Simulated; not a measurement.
Crystal: Cr.

```
Cr
1.0
     1.14705   -2.46703    0.00000
     1.14705    2.46703    0.00000
     0.00000    0.00000    4.06431
Cr
2
Cartesian
  1.1471 -1.8282 3.0482
  1.1471 1.8282 1.0161
```

This isn't the form of Cr at room conditions, which is bcc.

Base run:

* Program: an electronic-structure code
* Functional: PBEsol
* Potentials or basis: built-in PAW
* Cutoff: 420 eV (not typed: the program's choice for these potentials)
* k mesh: 11 × 11 × 6
* Occupations: fermi-dirac, width 0.05 eV
* Spin: collinear spin, ferromagnetic start
* Starting moments: [3.0, 3.0] μB
* Fixed moment: 6 μB

Its results: pressure 54.0 GPa; site moments Cr +2.48 μB; largest force 0.667 eV/Å.

Question: After a change of settings the same cell gave: pressure 29.6 GPa; site moments Cr +1.88 μB; largest force 0.466 eV/Å. Which change was it?
A. fixed moment from 6 μB to 4.5 μB; moments at the start from [3.0, 3.0] to [2.25, 2.25]
B. fixed moment from 6 μB to 12 μB; moments at the start from [3.0, 3.0] to [6.0, 6.0]
C. fixed moment from 6 μB to 1.5 μB; moments at the start from [3.0, 3.0] to [0.75, 0.75]
D. fixed moment from 6 μB to 9 μB; moments at the start from [3.0, 3.0] to [4.5, 4.5]

Answer: A.

Caveats: the pressure on the cell as given is tens of GPa; the total moment is fixed, so each spin has its own Fermi level; the PAW data sets come from PBE, with cores solved anew for the run's functional, which leaves a small shift of forces and pressure; the thresholds are loose for stress.

Timing: 7 timed runs behind this (PBEsol single point; inputs of 2 atoms) took 4.8 to 7.7 s of wall time each (median 5.5 s), on 2 threads of Arm Neoverse V1. Launch command: `dft run input.yaml --threads 2 --pin off --max-ram 5632MiB --backend cpu --events-out ev --progress --plain --runs-dir out`. The hosts were shared with other jobs. The program was a development build.
